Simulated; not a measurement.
**ZnS under strain**

Level of theory: DFT r2SCAN, scalar-relativistic, plane waves, PAW. Run with 500 eV cutoff, 6×6×4 k-mesh, Gaussian smearing of 0.02 eV, no spin polarisation.

Reference structure (relaxed):

```xyz
4
Lattice="3.8065 0.0000 0.0000 -1.9033 3.2965 0.0000 0.0000 0.0000 6.2448" Properties=species:S:1:pos:R:3 pbc="T T T"
Zn    0.0000    2.1977    0.0021
Zn    1.9033    1.0988    3.1246
S     0.0000    2.1977    2.3397
S     1.9033    1.0988    5.4621
```

Deformation: c alone is stretched, the rest of the cell is held and the atoms relax, all within the symmetry that the strain leaves. Energies are extrapolated to zero smearing. Stress is positive in compression, on the Cartesian axes of the cell above. Gaps are generalised Kohn–Sham gaps over the whole zone.

| strain (%) | ΔE (meV/atom) | a (Å) | b (Å) | c (Å) | σxx (GPa) | σyy (GPa) | σzz (GPa) | gap (eV) |
| --- | --- | --- | --- | --- | --- | --- | --- | --- |
| -3.0 | ? | 3.807 | 3.807 | 6.057 | ? | ? | ? | ? |
| -2.0 | 3.8 | 3.807 | 3.807 | 6.120 | 0.97 | 0.97 | 3.14 | 2.92 |
| -1.0 | 0.9 | 3.807 | 3.807 | 6.182 | 0.46 | 0.46 | 1.54 | 2.85 |
| +0.0 | 0.0 | 3.807 | 3.807 | 6.245 | 0.00 | 0.00 | -0.02 | 2.78 |
| +1.0 | 0.9 | 3.807 | 3.807 | 6.307 | -0.43 | -0.43 | -1.50 | 2.70 |
| +2.0 | ? | 3.807 | 3.807 | 6.370 | ? | ? | ? | ? |
| +3.0 | 8.1 | 3.807 | 3.807 | 6.432 | -1.18 | -1.18 | -4.30 | 2.53 |

Question: Fill in the row at -3.0 %.

Answer: ΔE 8.6 meV/atom; σxx 1.52 GPa; σyy 1.52 GPa; σzz 4.78 GPa; gap 2.94 eV.

Question: Fill in the row at +2.0 %.

Answer: ΔE 3.6 meV/atom; σxx -0.82 GPa; σyy -0.82 GPa; σzz -2.93 GPa; gap 2.62 eV.

Run times: 14 of the runs behind this (inputs of 4 atoms) took 10 to 37 s of wall time each (median 24 s), on one thread of Arm Neoverse V1. Of these: r2SCAN single point, 10 s; r2SCAN relaxation (6 runs), 32 to 37 s each. Launch command: `dft run input.yaml --threads 1 --pin off --max-ram 2560MiB --backend cpu --events-out ev --progress --plain --runs-dir out`. This isn't a like-for-like benchmark. The hosts were shared with other jobs. The program was a development build.
